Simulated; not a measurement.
The cell is Na3PS4 (P-42_1c) from a database of computed structures; cell and atoms were relaxed with r2SCAN. It is tetragonal, P-42_1c (No. 114); a = 6.929 Å, c = 7.097 Å in the conventional setting, 21.30 Å³ an atom. Na has 6 S at 2.82–2.98 Å; Na has 8 S at 2.91–3.44 Å; P has 4 S at 2.06 Å; S has 1 P at 2.06 Å and 5 Na at 2.82–3.44 Å.

4 runs of a PAW code on this cell differ in the functional (and in the settings that go with it). Levels are in eV from each run's valence top; v1 is the last filled band, c1 the first empty one.

Run A, mean stress +1.4 GPa (compression positive):
```
point     v2     v1    c1    c2
    Γ   0.00   0.00  2.27  3.03
    X  -0.44  -0.44  3.23  3.23
    M  -0.44  -0.44  3.24  3.24
    Z  -0.49  -0.49  3.24  3.24
    R  -0.36  -0.36  3.21  3.21
    A  -0.70  -0.70  3.09  3.09
```

Run B, mean stress 0.0 GPa (compression positive):
```
point     v2     v1    c1    c2
    Γ   0.00   0.00  2.67  3.66
    X  -0.46  -0.46  3.64  3.64
    M  -0.44  -0.44  3.66  3.66
    Z  -0.51  -0.51  3.66  3.66
    R  -0.36  -0.36  3.62  3.62
    A  -0.71  -0.71  3.53  3.53
```

Run C, mean stress +0.1 GPa (compression positive):
```
point     v2     v1    c1    c2
    Γ   0.00   0.00  3.37  4.15
    X  -0.48  -0.48  4.41  4.41
    M  -0.46  -0.46  4.38  4.38
    Z  -0.54  -0.54  4.43  4.43
    R  -0.38  -0.38  4.35  4.35
    A  -0.76  -0.76  4.27  4.27
```

Run D, mean stress 0.0 GPa (compression positive):
```
point     v2     v1    c1    c2
    Γ   0.00   0.00  4.10  4.85
    X  -0.48  -0.48  5.15  5.15
    M  -0.47  -0.47  5.12  5.12
    Z  -0.55  -0.55  5.18  5.18
    R  -0.39  -0.39  5.08  5.08
    A  -0.78  -0.78  5.01  5.01
```

Problem. Match the runs to PBE, r2SCAN, HSE06, PBE0.

Solution. A is PBE, B is r2SCAN, C is HSE06, D is PBE0. In order of the gap: PBE 2.27, r2SCAN 2.67, HSE06 3.37, PBE0 4.10 eV.

The values are computed, spin-unpolarised, and not measurements.

The stress of a hybrid is loosely converged in these runs.

The meshes of the hybrids are coarse, so their gaps aren't converged to the digits shown.

Wall times with 16 atoms in the input: r2SCAN single point, 9.1 s; PBE band structure, 11 s; r2SCAN relaxation, 16 s; PBE relaxation, 19 s; HSE06 single point, 33 s; PBE0 single point, 52 s. They ran on one NVIDIA H100 GPU, with 2 threads of AMD EPYC 7R13 (Zen 3). Each time covers all that its run computed. The hosts were shared with other jobs. The program was a development build.
